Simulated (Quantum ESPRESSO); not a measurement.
## InRh: band structure with PBEsol

The system is InRh.

```
CELL_PARAMETERS angstrom
3.19600 0.00000 0.00000
0.00000 3.19600 0.00000
0.00000 0.00000 3.19600
ATOMIC_POSITIONS crystal
In 0.50000 0.50000 0.50000
Rh 0.00000 0.00000 0.00000
```

```json
{"Program": "Quantum ESPRESSO 7.5", "Task": "band structure", "Functional": "PBEsol", "Potentials or basis": "PseudoDojo 0.4 FR PBEsol standard", "Cutoff": "1197 eV", "Density cutoff": "4789 eV", "k mesh": "8 × 8 × 8", "Occupations": "fermi-dirac, width 0.05 eV", "Spin": "spin-orbit coupling, no magnetisation", "Mixing beta": "0.5", "Most SCF iterations": "120", "SCF threshold": "4e-10 Ry"}
```

- Pressure: -0.4 GPa
- Band gap on the k mesh: none (metal or under the smearing width)

Levels at the corners of the path, in eV from the Fermi level:
```tsv
point	band 27	band 28	band 29	band 30	band 31	band 32	band 33	band 34
Γ	-1.32	-1.32	-1.07	-1.07	4.01	4.01	4.81	4.81
X	-2.56	-2.56	-1.34	-1.34	0.03	0.03	10.14	10.14
M	-1.87	-1.87	-1.76	-1.76	-0.54	-0.54	2.91	2.91
Γ	-1.32	-1.32	-1.07	-1.07	4.01	4.01	4.81	4.81
R	-0.49	-0.49	0.22	0.22	3.98	3.98	4.37	4.37
X	-2.56	-2.56	-1.34	-1.34	0.03	0.03	10.14	10.14
M	-1.87	-1.87	-1.76	-1.76	-0.54	-0.54	2.91	2.91
R	-0.49	-0.49	0.22	0.22	3.98	3.98	4.37	4.37
```

It took 3.9 min on 2 MPI ranks on Arm Neoverse V2, with other jobs on the host, peak memory 0.38 GiB a rank.

Caveat: some levels on the path didn't converge.
